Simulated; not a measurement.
# AlP stretched along one axis: stress and gap

Cell: an entry of the Crystallography Open Database (COD), whose atoms a relaxation with PBE at fixed cell left in place.

```
CELL_PARAMETERS angstrom
0.00000 2.71000 2.71000
2.71000 0.00000 2.71000
2.71000 2.71000 0.00000
ATOMIC_POSITIONS crystal
Al 0.00000 0.00000 0.00000
P 0.25000 0.25000 0.25000
```

Atom numbers follow the list; atoms alike are taken as one site, whose name carries the number of the first.

All values are calculated (DFT, PBE, plane waves and PAW, scalar-relativistic, 420 eV cutoff, Γ-centred 14×14×14 k-points, Fermi–Dirac smearing 0.02 eV), not measured.

The cell is stretched along z (the third Cartesian axis of the run's cell), x and y held, and the ions relax again each time. Tension counts as positive.

| strain along z (%) | stress along z (GPa) | stress along x (GPa) | gap on the k-mesh (eV) |
| --- | --- | --- | --- |
| -3 | -8.7 | -7.0 | 1.27 |
| -2 | -7.3 | -6.1 | 1.36 |
| -1 | -5.8 | -5.2 | 1.45 |
| 0 | -4.4 | -4.4 | 1.54 |
| +1 | ? | ? | ? |
| +2 | -1.6 | -2.9 | 1.51 |
| +3 | -0.2 | -2.2 | 1.50 |

(1) Estimate the row at +1 % from the others.

Results:

(1) stress along z (GPa): -3.0; stress along x (GPa): -3.6; gap on the k-mesh (eV): 1.52. Worked: parabolas through the other 6 rows give -3.0 and -3.6 GPa at +1 %. Their slopes at zero strain are 141 GPa (C₁₁) and 80 GPa (C₁₂). They hold at this cell, where the calculated pressure is 4.4 GPa. The gap follows one line under compression (89 meV per per cent of strain) and another under tension (-13), as when strain splits band edges that were equal; the line on its own side gives 1.52 eV for the withheld row.

PBE gaps are too small, by a third to a half in many semiconductors; their changes with strain are better.

All values belong to this cell and structure model.

Run times: 7 timed runs behind this (inputs of 2 atoms) took 7 to 17 s of wall time each (median 14 s), on one thread of Intel Xeon Platinum 8259CL (Skylake/Cascade Lake). Launch command: `dft run input.yaml --threads 1 --pin off --max-ram 3072MiB --backend cpu --events-out ev --progress --plain --runs-dir out`. The hosts were shared, so the times are rough. The program was a development build.
